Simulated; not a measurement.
The system is GeRh.

```
Rh Ge
1.0
     4.90839    0.00000    0.00000
     0.00000    4.90839    0.00000
     0.00000    0.00000    4.90839
Rh Ge
4 4
Direct
  0.11779 0.11779 0.11779
  0.38221 0.88221 0.61779
  0.61779 0.38221 0.88221
  0.88221 0.61779 0.38221
  0.83372 0.83372 0.83372
  0.66628 0.16628 0.33372
  0.33372 0.66628 0.16628
  0.16628 0.33372 0.66628
```

The cell is a database's computed one.

| Property | Result |
| --- | --- |
| Program | unnamed code |
| Task | relaxation of cell and atoms |
| Functional | PBEsol |
| Potentials or basis | built-in PAW |
| Cutoff | 420 eV (not typed: the program's choice for these potentials) |
| k mesh | 6 × 6 × 6 |
| Occupations | fermi-dirac, width 0.05 eV |
| Spin | no spin polarisation |

At the start: volume 14.78 Å³/atom.

**Question.** How do energy, volume and symmetry change on relaxing?

**Answer.** It ends after 6 steps and the volume is 14.22 Å³/atom (-3.8 %); space group P2_13 (No. 198, to 0.05 Å).

Step by step:
```tsv
step	energy change (eV)	largest force (eV/Å)	volume (Å³)
1	0.0000	0.0883	118.25
2	-0.0346	0.2307	113.87
3	-0.0480	0.1488	114.83
4	-0.0625	0.0644	113.89
5	-0.0657	0.0090	113.78
6	-0.0637	0.0090	113.78
```

Final structure:
```
Rh Ge
1.0
     4.84570    0.00000    0.00000
     0.00000    4.84570    0.00000
     0.00000    0.00000    4.84570
Rh Ge
4 4
Direct
  0.13068 0.13068 0.13068
  0.36932 0.86932 0.63068
  0.63068 0.36932 0.86932
  0.86932 0.63068 0.36932
  0.83810 0.83810 0.83810
  0.66190 0.16190 0.33810
  0.33810 0.66190 0.16190
  0.16190 0.33810 0.66190
```

Caveat: the plane-wave basis is chosen anew once the cell has moved, so the energies of steps on either side of that aren't comparable; the PAW data sets come from PBE, with cores solved anew for the run's functional, which leaves a small shift of forces and pressure.

The PBEsol cell relaxation behind this (8 atoms in its input) needed 32 s on 4 threads of Arm Neoverse V2, with a peak memory of 0.58 GiB. Launch command: `dft run input.yaml --threads 4 --pin off --max-ram 11264MiB --backend cpu --events-out ev --progress --plain --runs-dir out`. The host was shared, and the program was a development build.
